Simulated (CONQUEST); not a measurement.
CoTe2 (Mattagamite):

```
Te Co
1.0
     3.88200    0.00000    0.00000
     0.00000    5.30100    0.00000
     0.00000    0.00000    6.29800
Te Co
4 2
Cartesian
  1.9410 3.8167 0.8817
  0.0000 4.1348 4.0307
  1.9410 1.4843 5.4163
  0.0000 1.1662 2.2673
  1.9410 2.6505 3.1490
  0.0000 0.0000 0.0000
```

* Program: CONQUEST 1.3
* Task: single point
* Functional: PBE
* Potentials or basis: PseudoDojo NC PBE, DZP, grid cutoff 150 Ha
* k mesh: 7 × 5 × 4
* Occupations: fermi-dirac, width 0.05 eV
* Spin: collinear spin, ferromagnetic start
* Starting moments: [0.0, 0.0, 0.0, 0.0, 2.0, 2.0] μB

On this cell: pressure 5.4 GPa; largest force 0.337 eV/Å; net moment 1.44 μB per cell; site moments Te +0.03; Co +0.67 μB; band gap on the k mesh none (metal or under the smearing width).

The same run follows on a disturbed copy (atoms moved at random, drawn with an rms of 0.05 Å):

```
CELL_PARAMETERS angstrom
3.88200 0.00000 0.00000
0.00000 5.30100 0.00000
0.00000 0.00000 6.29800
ATOMIC_POSITIONS crystal
Te 0.50909 0.71911 0.13202
Te 0.00215 0.79192 0.63247
Te 0.48646 0.27735 0.86711
Te 0.00281 0.22645 0.35813
Co 0.49987 0.50511 0.50228
Co 0.99416 0.99723 0.00376
```

Problem. What changes?

Solution. The energy (extrapolated to zero smearing) moves by +10.9 meV/atom; pressure 5.7 GPa; largest force 0.741 eV/Å; net moment 1.51 μB per cell; site moments Te +0.02, +0.03; Co +0.77, +0.64 μB; band gap on the k mesh none (metal or under the smearing width).

Forces in eV/Å, atoms in the order of the input:
```
Te  -0.355  0.288  0.450
Te  -0.083 -0.672  0.302
Te   0.284 -0.123 -0.509
Te  -0.111  0.384  0.202
Co   0.099 -0.030 -0.139
Co   0.163  0.158 -0.312
```

Stress tensor (GPa, compression positive):
```
 4.82  0.71 -0.20
 0.71  6.66  0.04
-0.20  0.04  5.69
```

Caveats: the basis of atomic orbitals isn't converged, which shifts pressures, moduli and gaps.

Of two timed runs behind this (PBE single point), the shorter took 6.3 min of wall time and the longer 7.4 min, on one thread of Intel Xeon Platinum 8488C (Sapphire Rapids). Launch command: `OMP_NUM_THREADS=1 Conquest`. The hosts were shared with other jobs, which can slow a run.
